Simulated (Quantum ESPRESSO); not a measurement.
The system is TiZn.

```
Zn Ti
1.0
     3.12375    0.00000    0.00000
     0.00000    3.12375    0.00000
     0.00000    0.00000    3.12375
Zn Ti
1 1
Direct
  0.00000 0.00000 0.00000
  0.50000 0.50000 0.50000
```

The cell comes from a database or a generator and needn't be the stable form of this composition.

| Property | Result |
| --- | --- |
| Program | Quantum ESPRESSO 7.5 |
| Task | single point |
| Functional | PBE |
| Potentials or basis | SSSP 1.3 efficiency PBE |
| Cutoff | 748 eV |
| Density cutoff | 5987 eV |
| k mesh | 9 × 9 × 9 |
| Occupations | fermi-dirac, width 0.05 eV |
| Spin | no spin polarisation |

On this cell: pressure 2.4 GPa; largest force zero by symmetry.

The same run follows on a disturbed copy (atoms moved at random, drawn with an rms of 0.05 Å):

```
Zn Ti
1.0
     3.12375    0.00000    0.00000
     0.00000    3.12375    0.00000
     0.00000    0.00000    3.12375
Zn Ti
1 1
Direct
  0.00299 0.01861 0.98731
  0.51626 0.50351 0.50206
```

**Question.** What does the disturbed cell give?

**Answer.** The energy moves by +8.2 meV/atom; pressure 2.6 GPa; largest force 0.425 eV/Å.

Forces in eV/Å, atoms in the order of the input:
```
Zn   0.226 -0.257  0.251
Ti  -0.226  0.257 -0.251
```

Stress tensor (GPa, compression positive):
```
 2.61 -0.14  0.14
-0.14  2.59 -0.16
 0.14 -0.16  2.60
```

Time and hardware: of two timed runs behind this (PBE single point; inputs of 2 atoms), the shorter took 49 s of wall time and the longer 5.1 min, on one thread of Arm Neoverse V1. Launch command: `OMP_NUM_THREADS=1 pw.x -in pw.in > pw.out`. The hosts were shared with other jobs, which can slow a run.
